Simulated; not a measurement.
## CoO: the effect of functional

Crystal: CoO.

```
CELL_PARAMETERS angstrom
3.19765 0.00000 0.00000
-1.59882 2.76924 0.00000
0.00000 0.00000 5.22871
ATOMIC_POSITIONS crystal
Co 0.33333 0.66667 0.50336
Co 0.00000 0.00000 0.00347
O 0.33333 0.66667 0.87156
O 0.00000 0.00000 0.37161
```

Measurements of this composition are mostly on another form, of space group No. 225.

Alike in all runs:

| Quantity | Value |
| --- | --- |
| Program | unnamed code |
| Task | band structure |
| Potentials or basis | all-electron LAPW, scalar-relativistic |
| Cutoff | 414 eV (chosen from the basis error) |
| Basis error allowed | 0.002 eV/atom |
| k mesh | 10 × 10 × 5 |
| Occupations | fermi-dirac, width 0.05 eV |
| Spin | collinear spin, ferromagnetic start |
| Starting moments | [2.0, 2.0, 0.0, 0.0] μB |

```csv
functional,pressure (GPa)
PBEsol,-9.6
LDA,?
r2SCAN,0.7
```

**Question.** What does the run with functional LDA give?

**Answer.** Pressure -18.0 GPa.

Caveats: the starting moments weren't kept.

Wall-clock times with 4 atoms in the input: LDA band structure, 24 s; PBEsol band structure, 26 s; r2SCAN band structure, 30 s. They ran on 4 threads of AMD EPYC 9R45 (Zen 5). This isn't a like-for-like benchmark. The hosts were shared, and the program was a development build.
